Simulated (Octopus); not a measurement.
Set up this calculation in Octopus 16.4, as the native input.

```
Task                    : single point
Functional              : PBEsol
Potentials or basis     : pseudodojo_pbesol (PseudoDojo 0.4, PBEsol)
Grid spacing            : 0.151 Å
k mesh                  : 9 × 9 × 8
Occupations             : fermi-dirac, width 0.05 eV
Spin                    : no spin polarisation
Eigensolver             : chebyshev_filter
k-point symmetries used : yes
ConvRelDens             : 3e-07
ExtraStates             : 8
DerivativesOrder        : 8
```

TaP:

```
Ta P
1.0
     3.32030    0.00000    0.00000
    -1.66015    2.87547    0.00000
     0.00000    0.00000    3.31201
Ta P
1 1
Direct
  0.66667 0.33333 0.00000
  0.00000 0.00000 0.50000
```

Measurements of this composition are mostly on another form, of space group No. 109.

One way to write it, as run:

inp

```
CalculationMode = gs
UnitsOutput = eV_Angstrom
PeriodicDimensions = 3
ExperimentalFeatures = yes
PseudopotentialSet = pseudodojo_pbesol
%LatticeParameters
 1*angstrom | 1*angstrom | 1*angstrom
%
%LatticeVectors
 3.3203021954 | 0 | 0
 -1.6601510977 | 2.8754660495 | 0
 0 | 0 | 3.31201095
%
%ReducedCoordinates
 "Ta" | 0.6666666667 | 0.3333333333 | 0
 "P" | 0 | 0 | 0.5
%
%Spacing
 0.15092283*angstrom | 0.15092283*angstrom | 0.15054595*angstrom
%
DerivativesOrder = 8
%KPointsGrid
 9 | 9 | 8
%
KPointsUseSymmetries = yes
XCFunctional = gga_x_pbe_sol + gga_c_pbe_sol
SmearingFunction = fermi_dirac
Smearing = 0.05*eV
ExtraStates = 8
Eigensolver = chebyshev_filter
ConvRelDens = 3e-7
MaximumIter = 120
```

Potentials or basis: pseudodojo_pbesol (PseudoDojo 0.4, PBEsol).

Launch:

```console
$ OMP_NUM_THREADS=1 octopus > out.log
```

It gave:

```json
{
  "Band gap on the k mesh": "none (metal or under the smearing width)"
}
```

Wall time 2.5 min on 1 thread of AMD EPYC 9R45 96-Core Processor (Zen 5), with other jobs on the host, peak memory 0.71 GiB.
